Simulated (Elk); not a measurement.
TbSb: Fourier components of the all-electron density

```
Tb Sb
1.0
     0.00000    3.10868    3.10868
     3.10868    0.00000    3.10868
     3.10868    3.10868    0.00000
Tb Sb
1 1
Cartesian
  3.1087 3.1087 3.1087
  0.0000 0.0000 0.0000
```

Atoms are numbered in the order listed.

The cell is the one relaxed in the Materials Project (mp-2724), not relaxed further here; entries there can be hypothetical.

Semilocal functionals without a Hubbard term describe localised f shells poorly; where the shell is localised, the real material differs.

Runs of this kind can end on a higher state of the open shell or of the magnetic order, so this needn't be the ground state of the method.

Spin–orbit coupling is left out, though it moves levels of the heavy atoms by tenths of an eV or more.

Method: DFT, PBE, all-electron APW+lo, Dirac cores, scalar-relativistic bands (Elk 11.2.3 with local patches).

Numerical set-up: a Γ-centred 9×9×9 k mesh, Fermi–Dirac smearing of 0.0816 eV, R·Kmax = 8 on the mean sphere radius, lmax = 10, spin-polarised from start moments Tb1 up, ending with a cell moment of 5.88 μB; no run of a second program bears this one out, and levels, gaps and moments can depend on Elk's basis and start.

|F| is in electrons for the cell listed above (2 atoms), for atoms at rest (no thermal factor, no anomalous dispersion); h k l refer to that cell's reciprocal vectors, one member of each set of equal d and |F|.

```
  h k l  count   d (Å)  sin θ/λ (1/Å)  F modulus (e)
  0 1 0      8  3.5896          0.139          12.95
  0 1 1      6  3.1087          0.161          99.79
  2 1 1     12  2.1982          0.227          91.02
  0 1 2     24  1.8746          0.267          12.07
  2 0 0      8  1.7948          0.279              ?
  0 2 2      6  1.5543          0.322          80.03
 1 -2 0     24  1.4264          0.351          10.88
  1 2 3     24  1.3902          0.360          75.88
  2 3 3     24  1.2691          0.394          72.39
  3 1 3     24  1.1965          0.418          10.12
  0 3 0      8  1.1965          0.418          10.13
  2 2 4     12  1.0991          0.455          66.79
2 -2 -1     48  1.0509          0.476           9.62
 3 -1 0     24  1.0362          0.483          64.46
  3 3 0      6  1.0362          0.483          64.38
  3 4 1     24  0.9831          0.509          62.32
  4 3 4     24  0.9481          0.527           9.20
  0 2 4     24  0.9373          0.533          60.45
  4 0 0      8  0.8974          0.557          58.78
  5 2 2     24  0.8706          0.574           8.82
  3 0 4     24  0.8706          0.574           8.70
 3 1 -2     24  0.8622          0.580              ?
 2 -3 1     48  0.8308          0.602          55.79
  4 5 4     24  0.8094          0.618           8.40
 2 4 -1     48  0.8094          0.618           8.35
  0 4 4      6  0.7772          0.643          53.09
  5 5 3     24  0.7596          0.658              ?
  0 1 5     24  0.7540          0.663          52.10
 4 3 -1     24  0.7540          0.663          51.99
 3 3 -2     24  0.7327          0.682          50.95
```

Q: Fill in the row 3 1 -2.

A: |F| = 57.22 e.

Q: Fill in the row 5 5 3.

A: |F| = 7.97 e.

Q: Fill in the row 2 0 0.

A: |F| = 84.77 e.

Q: What is F(000)?

A: The number of electrons in the cell, 116.

Time and hardware: the Elk run behind this (2 atoms in its input) needed 4.5 min of wall time on one thread (processor not recorded).
